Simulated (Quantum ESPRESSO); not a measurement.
# MgSi under changes of volume

One of the cells (17.355 Å³/atom); the others are scaled copies at fixed shape and fractional positions:

```
Si Mg
1.0
     2.90839    0.00000    0.00000
     0.00000    2.90839    0.00000
     0.00000    0.00000    4.10343
Si Mg
1 1
Direct
  0.50000 0.50000 0.50000
  0.00000 0.00000 0.00000
```

The cell comes from a database or a generator and needn't be the stable form of this composition.

```yaml
Program: Quantum ESPRESSO 7.5
Functional: PBE
Potentials_or_basis: SSSP 1.3 efficiency PBE
Cutoff: 748 eV
Density_cutoff: 5987 eV
k_mesh: 9 × 9 × 7
Occupations: fermi-dirac, width 0.05 eV
Spin: no spin polarisation
```

```tsv
volume (Å³/atom)	energy over the lowest point (meV/atom)	pressure (GPa)
16.314	12.64	4.3
16.661	5.19	2.6
17.008	1.08	1.2
17.355	0.00	-0.1
17.702	1.64	-1.3
18.049	?	?
18.396	12.04	-3.3
```

Q: What does the run at 18.049 Å³/atom give?

A: Energy over the lowest point 5.74 meV/atom; pressure -2.4 GPa.

Worked out: A Birch-Murnaghan fit of order 3 (a polynomial in V^(-2/3)) to the other rows has its minimum at 17.31 Å³/atom with B0 = V·E''(V) = 63 GPa and B' = 4.2 at fixed shape and positions, which overstates the stiffness. It gives 5.73 meV/atom at 18.049 Å³/atom, against the run's 5.74, and -dE/dV = -2.4 GPa, against -2.4.

Energies are extrapolated to zero smearing.

Time and hardware: 7 timed runs behind this (PBE single point; inputs of 2 atoms) took 12 to 17 s of wall time each (median 13 s), on one thread of Arm Neoverse V1. Launch command: `OMP_NUM_THREADS=1 pw.x -in pw.in > pw.out`. The hosts were shared with other jobs.
